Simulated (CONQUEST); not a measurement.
# NbTe2 (P-3m1) in CONQUEST: band structure with PBE+D2

Aim: the band structure of NbTe2 with PBE+D2.

Program: CONQUEST 1.3. These are calculated values, not measurements. Logs are shortened: lines on timing, memory, paths and dates and some standing lists are left out, and cuts for length are marked.

### Step 1. The crystal as given

The structure is trigonal, space group P-3m1 (No. 164). Conventional cell: a = 3.720 Å, b = 3.720 Å, c = 7.148 Å, α = 90.00°, β = 90.00°, γ = 120.00°. Te (site symmetry 3m) is surrounded by 3 Nb at 2.81 Å. Around Nb (site symmetry -3m) lie 6 Te at 2.81 Å.

Measurements of this composition are mostly on another form, of space group No. 12.

### Step 2. Band structure, PBE+D2, collinear spin, antiferromagnetic start

Conquest_input reads:

```
IO.Title NbTe2
IO.Coordinates coords.dat
IO.FractionalAtomicCoords T
IO.Iprint 2
IO.Iprint_init 1
General.NumberOfSpecies 3
General.PseudopotentialType hamann
General.DFT_D2 T
AtomMove.TypeOfRun static
AtomMove.FullStress T
Grid.GridCutoff 120
DM.SolutionMethod diagon
Diag.MPMesh F
Diag.kT 0.00183747
minE.SCTolerance 1e-6
SC.MaxIters 100
Spin.SpinPolarised T
Spin.FixSpin F
SC.LinearMixingFactor 0.3
SC.MaxPulay 8
minE.SelfConsistent F
General.LoadRho T
Diag.KspaceLines T
Diag.NumKptLines 12
Diag.NumKpts 10
IO.writeDOS T
%block ChemicalSpeciesLabel
1 127.600 Te_1
2 127.600 Te_2
3 92.910 Nb
%endblock
%block Te_1
Atom.SpinNeUp 8.2500
Atom.SpinNeDn 7.7500
%endblock
%block Te_2
Atom.SpinNeUp 7.7500
Atom.SpinNeDn 8.2500
%endblock
%block Nb
Atom.SpinNeUp 6.5000
Atom.SpinNeDn 6.5000
%endblock
%block Diag.KpointLines
0.000000 0.000000 0.000000
0.500000 0.000000 0.000000
0.500000 0.000000 0.000000
0.500000 0.500000 0.000000
0.500000 0.500000 0.000000
0.000000 0.500000 0.000000
0.000000 0.500000 0.000000
0.000000 0.000000 0.000000
0.000000 0.000000 0.000000
0.000000 0.000000 0.500000
0.000000 0.000000 0.500000
0.500000 0.000000 0.500000
0.500000 0.000000 0.500000
0.500000 0.500000 0.500000
0.500000 0.500000 0.500000
0.000000 0.500000 0.500000
0.000000 0.500000 0.500000
0.000000 0.000000 0.500000
0.000000 0.500000 0.000000
0.000000 0.500000 0.500000
0.500000 0.000000 0.500000
0.500000 0.000000 0.000000
0.500000 0.500000 0.000000
0.500000 0.500000 0.500000
%endblock
```

coords.dat reads:

```
    7.0306581658     0.0000000000     0.0000000000
    0.0000000000    12.1774571547     0.0000000000
    0.0000000000     0.0000000000    13.5082658904
6
  0.0000000000   0.6666666670   0.7456322300 1 T T T
  0.5000000000   0.1666666670   0.7456322300 2 T T T
  0.0000000000   0.3333333330   0.2543677700 1 T T T
  0.5000000000   0.8333333330   0.2543677700 2 T T T
  0.0000000000   0.0000000000   0.0000000000 3 T T T
  0.5000000000   0.5000000000   0.0000000000 3 T T T
```

Conquest_input (of the self-consistent run) reads:

```
IO.Title NbTe2
IO.Coordinates coords.dat
IO.FractionalAtomicCoords T
IO.Iprint 2
IO.Iprint_init 1
General.NumberOfSpecies 3
General.PseudopotentialType hamann
General.DFT_D2 T
AtomMove.TypeOfRun static
AtomMove.FullStress T
Grid.GridCutoff 120
DM.SolutionMethod diagon
Diag.MPMesh T
Diag.GammaCentred T
Diag.MPMeshX 6
Diag.MPMeshY 4
Diag.MPMeshZ 3
Diag.kT 0.00183747
minE.SCTolerance 1e-6
SC.MaxIters 100
IO.AtomChargeOutput T
Spin.SpinPolarised T
Spin.FixSpin F
SC.LinearMixingFactor 0.3
SC.MaxPulay 8
IO.DumpChargeDensity T
IO.DumpTotPot T
%block ChemicalSpeciesLabel
1 127.600 Te_1
2 127.600 Te_2
3 92.910 Nb
%endblock
%block Te_1
Atom.SpinNeUp 8.2500
Atom.SpinNeDn 7.7500
%endblock
%block Te_2
Atom.SpinNeUp 7.7500
Atom.SpinNeDn 8.2500
%endblock
%block Nb
Atom.SpinNeUp 6.5000
Atom.SpinNeDn 6.5000
%endblock
```

Potentials or basis: PseudoDojo NC PBE, DZ, grid cutoff 120 Ha.

Started as:

```sh
$ Conquest   # self-consistent run
$ Conquest   # the run along the path, in the same folder
```

The log of the run:

```text
Simulation cell dimensions:     7.0307 a0 x    12.1775 a0 x    13.5083 a0

      Atomic coordinates (a0)
         Atom         X         Y         Z  Species
            1    0.0000    8.1183   10.0722        1
            2    3.5153    2.0296   10.0722        2
            3    0.0000    4.0592    3.4361        1
            4    3.5153   10.1479    3.4361        2
            5    0.0000    0.0000    0.0000        3
            6    3.5153    6.0887    0.0000        3
    Using
        This calculation includes non-local pseudopotentials,
         with a maximum core radius of      8.30698119

    Job title: NbTe2
    Job to be run: static calculation

    Ground state search:
      Support functions represented with PAO basis
      1:1 PAO to SF mapping
      Spin-polarised electrons; population difference free
      Solving for the K matrix using diagonalisation
      Using Fermi-Dirac smearing

    Integration grid size:     36 x   64 x   72

    Integration grid spacing:  0.195 a0 x 0.190 a0 x 0.188 a0

    Number of species:  3
    --------------------------------------------------------
    |   #  mass (au)  Charge (e)  SF Rad (a0)  NSF  Label  |
    --------------------------------------------------------
    |   1    127.600      16.000        7.226   13  Te_1   |
    |   2    127.600      16.000        7.226   13  Te_2   |
    |   3     92.910      13.000        8.593   16  Nb     |
    --------------------------------------------------------

    The functional used will be GGA PBE96

           radial cut-off to be used is taken to be max PAO cut-off radius for this species:    6.952265

           greatest ang. mom. for making density from PAOs:  2

           radial cut-off to be used is taken to be max PAO cut-off radius for this species:    6.952265

           greatest ang. mom. for making density from PAOs:  2

           radial cut-off to be used is taken to be max PAO cut-off radius for this species:    8.306981

           greatest ang. mom. for making density from PAOs:  2
    Minimum blocs/proc is     2592. Maximum blocs/proc is     2592
    set_atom_dens: In set_atomic_density, electrons (spin=1):      45.000000000000
    set_atom_dens: In set_atomic_density, electrons (spin=2):      45.000000000000
 matrix_size & matrix_size_padH =           84          84

    Screened ion int: energy:    -404.101312553438 Ha

          Harris-Foulkes Energy            :      -544.025383344258557 Ha
          GroundState Energy (E-(1/2)TS)   :      -544.026067913119505 Ha
          Free Energy (E-TS)               :      -544.026752481980338 Ha
          DFT Total Energy                 :      -543.979223858163436 Ha
          Total number of electrons        :        90.000099492450218
          Number of electrons spin up      :        45.000049746155184
          Number of electrons spin down    :        45.000049746295034
          Spin polarisation (NeUP - NeDN)  :        -0.000000000139849
      | Number of electrons (u/d)=        45.000050       45.000050
      |* band energy as 2Tr[K.H] =       -97.274095364309744 Ha
      |  screened ion-ion energy =      -404.101312553438220 Ha
      |  Ha correction           =         2.094529382327626 Ha
      |  XC correction           =       -44.657647178211221 Ha
      | GS Energy as E-(1/2)TS   =      -544.026067913119505 Ha
      | Free Energy as E-TS      =      -544.026752481980338 Ha
      |* Harris-Foulkes energy   =      -544.025383344258557 Ha
      |* DFT total energy        =      -543.979223858163436 Ha
      |  estimated accuracy      =        -0.046159486095121 Ha
    get_E_and_F: Change in energy during last step of electronic optimisation:  0.00000E+00

    BIBLIOGRAPHY: Please consider citing the following references in the conquest.bib file

    CONQUEST:         Bowler2002pt, Miyazaki2004, Nakata2020
    Basis:            Bowler2019
    DM:               Bowler:2006xr
    Pseudopotentials: Hamann2013, Bowler2019
    XC functional:    Perdew1996
```

Wall time 13 s (1 thread of Intel Xeon 6975P-C (Granite Rapids), shared host); peak memory 0.77 GiB.

What came out:

| Property | Result |
| --- | --- |
| Band gap along the path | none (metal or under the smearing width) |
| Net moment | 0.00 μB per cell |

Levels at the corners of the path, in eV from the Fermi level:
Spin up:
```csv
point,band 42,band 43,band 44,band 45,band 46,band 47,band 48,band 49,band 50,band 51
Γ,-0.76,-0.54,-0.41,-0.11,-0.10,1.05,1.05,1.19,1.70,3.36
X,-2.82,-1.97,-1.97,0.58,0.58,1.14,1.15,1.53,1.53,2.25
S,-2.33,-0.77,-0.77,-0.76,-0.76,1.19,1.19,1.70,1.70,3.36
Y,-0.98,-0.91,-0.91,-0.55,-0.55,0.94,0.94,1.35,1.35,3.27
Γ,-0.76,-0.54,-0.41,-0.11,-0.10,1.05,1.05,1.19,1.70,3.36
Z,-1.14,-0.50,-0.11,-0.10,0.46,0.90,0.91,1.19,1.71,3.28
U,-2.47,-2.12,-2.12,0.56,0.56,0.56,0.56,1.55,1.55,2.72
R,-1.32,-1.13,-1.13,-0.50,-0.50,1.19,1.19,1.72,1.72,3.28
T,-1.69,-0.87,-0.87,-0.35,-0.35,1.45,1.45,1.47,1.47,2.60
Z,-1.14,-0.50,-0.11,-0.10,0.46,0.90,0.91,1.19,1.71,3.28
Y,-0.98,-0.91,-0.91,-0.55,-0.55,0.94,0.94,1.35,1.35,3.27
T,-1.69,-0.87,-0.87,-0.35,-0.35,1.45,1.45,1.47,1.47,2.60
U,-2.47,-2.12,-2.12,0.56,0.56,0.56,0.56,1.55,1.55,2.72
X,-2.82,-1.97,-1.97,0.58,0.58,1.14,1.15,1.53,1.53,2.25
S,-2.33,-0.77,-0.77,-0.76,-0.76,1.19,1.19,1.70,1.70,3.36
R,-1.32,-1.13,-1.13,-0.50,-0.50,1.19,1.19,1.72,1.72,3.28
```
Spin down:
```
point  band 44  band 45  band 46  band 47  band 48  band 49
    Γ    -0.41    -0.11    -0.10     1.05     1.05     1.19
    X    -1.97     0.58     0.58     1.14     1.15     1.53
    S    -0.77    -0.76    -0.76     1.19     1.19     1.70
    Y    -0.91    -0.55    -0.55     0.94     0.94     1.35
    Γ    -0.41    -0.11    -0.10     1.05     1.05     1.19
    Z    -0.11    -0.10     0.46     0.90     0.91     1.19
    U    -2.12     0.56     0.56     0.56     0.56     1.55
    R    -1.13    -0.50    -0.50     1.19     1.19     1.72
    T    -0.87    -0.35    -0.35     1.45     1.45     1.47
    Z    -0.11    -0.10     0.46     0.90     0.91     1.19
    Y    -0.91    -0.55    -0.55     0.94     0.94     1.35
    T    -0.87    -0.35    -0.35     1.45     1.45     1.47
    U    -2.12     0.56     0.56     0.56     0.56     1.55
    X    -1.97     0.58     0.58     1.14     1.15     1.53
    S    -0.77    -0.76    -0.76     1.19     1.19     1.70
    R    -1.13    -0.50    -0.50     1.19     1.19     1.72
```

Caveat: the atomic basis is small; the box holds several primitive cells, so bands are folded and the points are those of the box's own zone; spin-orbit coupling is left out, which moves the levels of the heavy elements; the basis of atomic orbitals isn't converged, which shifts pressures, moduli and gaps.
